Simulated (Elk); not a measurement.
**Polar Kerr spectrum of TiCo3 (Pm-3m)**

```
CELL_PARAMETERS angstrom
3.57100 0.00000 0.00000
0.00000 3.57100 0.00000
0.00000 0.00000 3.57100
ATOMIC_POSITIONS crystal
Ti 0.00000 0.00000 0.00000
Co 0.00000 0.50000 0.50000
Co 0.50000 0.00000 0.50000
Co 0.50000 0.50000 0.00000
```

The source of the geometry is a structure as deposited in COD; atoms and cell stay fixed.

Functional, mesh and filling: LDA, 8×8×8 k mesh, Fermi–Dirac smearing of 0.05 eV. Elk is version 11.2.3 with local patches, all-electron APW+lo. Site moments are integrated in spheres about the atoms. Seed fields start moments on Co2↑, Co3↑, Co4↑.

Spin–orbit coupling is on, with moments along z. The ground state is converged again, to looser thresholds, on a 13×13×13 mesh, where the moments are read and the optical conductivity of independent particles is summed with a Lorentzian width of 0.4 eV and a Drude term of the same width. θ + iε = −σxy/(σxx √(1 + 4πiσxx/ω)) for light along z, polarised along x, and the spin magnetisation along +z, which has the majority spins' angular momentum along −z.

```
ħω (eV)  rotation θ (°)  ellipticity ε (°)  Re σxx (10¹⁵ s⁻¹)  ω Im σxy (10³⁰ s⁻²)
   0.30          +0.002              0.000               8.56               -0.002
   0.50          +0.006             +0.002               7.36               -0.007
   0.70          +0.009             +0.008               6.72               -0.013
   0.90          +0.007             +0.018               6.34               -0.018
   1.10           0.000             +0.023               6.22               -0.017
   1.30          -0.005             +0.026               6.38               -0.019
   1.50          -0.011             +0.031               6.96               -0.028
   1.70          -0.024             +0.032               7.95               -0.021
   1.90          -0.035             +0.026               8.85               +0.021
   2.10          -0.043             +0.018               9.33               +0.079
   2.29          -0.048             +0.005               9.44               +0.142
   2.49          -0.045             -0.009               9.13               +0.165
   2.69          -0.035             -0.018               8.58               +0.133
   2.89          -0.023             -0.017               8.01               +0.085
   3.09          -0.020             -0.009               7.47               +0.068
   3.29          -0.025             -0.006               6.98               +0.080
   3.49          -0.028             -0.008               6.54               +0.087
   3.69          -0.031             -0.013               6.11               +0.087
   3.89          -0.030             -0.020               5.74               +0.075
   4.09          -0.025             -0.026               5.44               +0.051
   4.29          -0.017             -0.027               5.11               +0.024
   4.49          -0.012             -0.025               4.80               +0.008
   4.69          -0.010             -0.022               4.56               +0.004
   4.89          -0.008             -0.021               4.39                0.000
   5.09          -0.006             -0.019               4.22               -0.002
   5.29          -0.007             -0.017               4.04                0.000
   5.49          -0.009             -0.017               3.86               +0.002
   5.69          -0.008             -0.019               3.65               -0.002
   5.89          -0.006             -0.020               3.41               -0.009
   6.09          -0.005             -0.019               3.19               -0.012
   6.29          -0.003             -0.020               3.04               -0.015
   6.49          +0.001             -0.018               2.96               -0.018
   6.68          +0.001             -0.015               2.90               -0.016
   6.88          +0.001             -0.014               2.80               -0.015
```

What spin and orbital moments go with this spectrum?

Site moments (μB): Ti1 -0.06, Co2 0.22, Co3 0.22, Co4 0.22. Cell moment 0.58 μB. Orbital moments in the spheres (μB, signed like the spin moments): Ti1 +0.002, Co2 +0.014, Co3 +0.014, Co4 +0.012.

Elk makes no search for lower states. An unnamed-code run of the same cell ends with similar spin moments, but no second code checked the orbital moments or the optical spectrum, which moves with the basis, the empty states and the mesh. None of this fixes the real material's magnetic order: only patterns that fit the cell were computed, without spin fluctuations and on one mesh and smearing, with a functional that can overstate moments.

Run time: the Elk run behind this (4 atoms in its input) took 25 min (wall time) on 2 threads of Arm Neoverse V1. Command: `OMP_NUM_THREADS=2 elk`. The host was shared with other jobs.
